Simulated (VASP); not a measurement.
The system is TiNi.

```
Ti Ni
1.0
     2.88370    0.00000    0.00000
     0.00000    4.10620    0.00000
    -0.64457    0.00000    4.62268
Ti Ni
2 2
Direct
  0.41130 0.75000 0.71840
  0.58870 0.25000 0.28160
  0.96130 0.25000 0.82520
  0.03870 0.75000 0.17480
```

* Program: VASP 6.6.1
* Task: relaxation of cell and atoms
* Functional: PBEsol
* Potentials or basis: VASP PAW PBE potentials, release 64 (Ti_sv, Ni)
* Cutoff: 600 eV
* k mesh: 14 × 10 × 8
* Occupations: methfessel-paxton, width 0.1 eV
* Spin: no spin polarisation

At the start: pressure -5.9 GPa; volume 13.68 Å³/atom.

Question: Where does the relaxation end?

Answer: Over 38 steps the energy falls by 13.9 meV/atom and the volume is 13.25 Å³/atom (-3.1 %); space group P2_1/m (No. 11, to 0.05 Å).

The path:
```
step  energy change (eV)  largest force (eV/Å)  pressure (GPa)  volume (Å³)
   1              0.0000                0.1505           -5.94        54.74
   2              0.0011                0.2598            7.38        50.81
   3             -0.0413                0.1159            0.09        52.74
   4             -0.0413                0.1188            0.27        52.70
   5             -0.0451                0.0785            0.29        52.71
   6             -0.0470                0.0966            0.24        52.74
   7             -0.0470                0.0775            0.20        52.73
   8             -0.0482                0.0685           -0.14        52.88
   9             -0.0487                0.0550           -0.94        53.21
  10             -0.0489                0.0578           -0.78        53.12
  11             -0.0494                0.0522           -0.68        53.08
  12             -0.0503                0.0594           -0.12        52.97
  13             -0.0504                0.0697            0.09        52.93
  14             -0.0508                0.0669            0.12        52.93
  15             -0.0520                0.0603            0.10        52.92
  16             -0.0533                0.0464            0.19        52.91
  17             -0.0523                0.1171            0.33        52.87
  18             -0.0535                0.0485            0.29        52.90
  19             -0.0540                0.0497           -0.40        53.12
  20             -0.0540                0.0497           -0.52        53.11
  21             -0.0540                0.0496           -0.32        53.07
  22             -0.0547                0.0238           -0.24        53.03
  23             -0.0549                0.0172            0.16        52.96
  24             -0.0550                0.0109            0.15        52.97
  25             -0.0550                0.0206           -0.13        53.06
  26             -0.0550                0.0194           -0.24        53.05
  27             -0.0550                0.0167           -0.12        53.03
  28             -0.0552                0.0182           -0.02        53.00
  29             -0.0552                0.0224            0.19        52.95
  30             -0.0553                0.0218            0.20        52.97
  31             -0.0552                0.0326           -0.16        53.06
  32             -0.0553                0.0264           -0.04        53.02
  33             -0.0553                0.0251           -0.10        53.01
  34             -0.0553                0.0227            0.00        52.99
  35             -0.0554                0.0196            0.06        53.00
  36             -0.0555                0.0117            0.06        53.01
  37             -0.0554                0.0225            0.07        53.03
  38             -0.0555                0.0066           -0.02        53.02
```

Final structure:
```xyz
4
Lattice="2.8853 0.0000 -0.1020 0.0000 3.9832 0.0000 -0.8067 0.0000 4.6416" Properties=species:S:1:pos:R:3 pbc="T T T"
Ti    0.5435    2.9874    3.2823
Ti    1.5351    0.9958    1.2573
Ni    2.0396    0.9958    3.7529
Ni    0.0391    2.9874    0.7867
```

Caveat: the PAW data sets were made with another functional, which shifts forces and pressure a little.

Timing: the PBEsol cell relaxation behind this (4 atoms in its input) took 52 min of wall time on 2 MPI ranks of Intel Xeon 6975P-C (Granite Rapids). Command: `mpirun -np 2 vasp_std > vasp.out`. The host was shared, so the time is rough.
